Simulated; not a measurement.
## Computed properties of YbInCu4

```yaml
crystal:
  lattice:
    - [0.00000, 3.57875, 3.57875]
    - [3.57875, 0.00000, 3.57875]
    - [3.57875, 3.57875, 0.00000]
  atoms:
    - { symbol: Yb, position: [0.75000, 0.75000, 0.75000] }
    - { symbol: In, position: [0.00000, 0.00000, 0.00000] }
    - { symbol: Cu, position: [0.37460, 0.87620, 0.37460] }
    - { symbol: Cu, position: [0.37460, 0.37460, 0.87620] }
    - { symbol: Cu, position: [0.37460, 0.37460, 0.37460] }
    - { symbol: Cu, position: [0.87620, 0.37460, 0.37460] }
```

Atoms are numbered in the order listed.

The cell is COD entry 1527667, as deposited and not checked against the literature; nothing was relaxed.

Semilocal functionals without a Hubbard term describe localised f shells poorly; where the shell is localised, the real material differs.

Spin–orbit coupling is left out, though it moves levels of the heavy atoms by tenths of an eV or more.

Methods: DFT, PBE, all-electron LAPW, scalar-relativistic; DFT, PBE, PAW with the program's default frozen-core files, scalar-relativistic.

For LAPW: a Γ-centred 7×7×7 k mesh, Fermi–Dirac smearing of 0.05 eV, basis error target 1 meV/atom, no spin polarisation. PAW takes a cutoff of 420 eV at this cell. The runs share mesh, smearing and spin set-up. Values come from LAPW unless marked.

| Item | Value |
| --- | --- |
| Band gap | none: with an odd electron count and no spin polarisation the bands can't all be full, a metal in this set-up (spin order or a larger cell could open a gap) |
| Pressure at this cell | 4.01 GPa |
| Largest force | 0.008 eV/Å on Cu3 |
| Volume per atom | 15.28 Å³ |

Problem. Predict this quantity. Bader charges (from the PAW run).

Solution. Yb1 +1.27, In2 +0.02, Cu3 -0.32 e.

Problem. Predict this quantity. Density of states at the Fermi level (0.2 eV bin).

Solution. 5.20 states/eV per cell.

Problem. Give the computed value. Löwdin charges (with 0.48 e of the cell spilling out of the atomic basis, so their sizes and signs hang on that basis).

Solution. Yb1 -0.83, In2 -0.72, Cu3 0.51 e.

Of two timed runs behind this (inputs of 6 atoms), the shorter needed 23 s of wall time and the longer 2.9 min, on 2 threads (processor not recorded). The program was a development build.
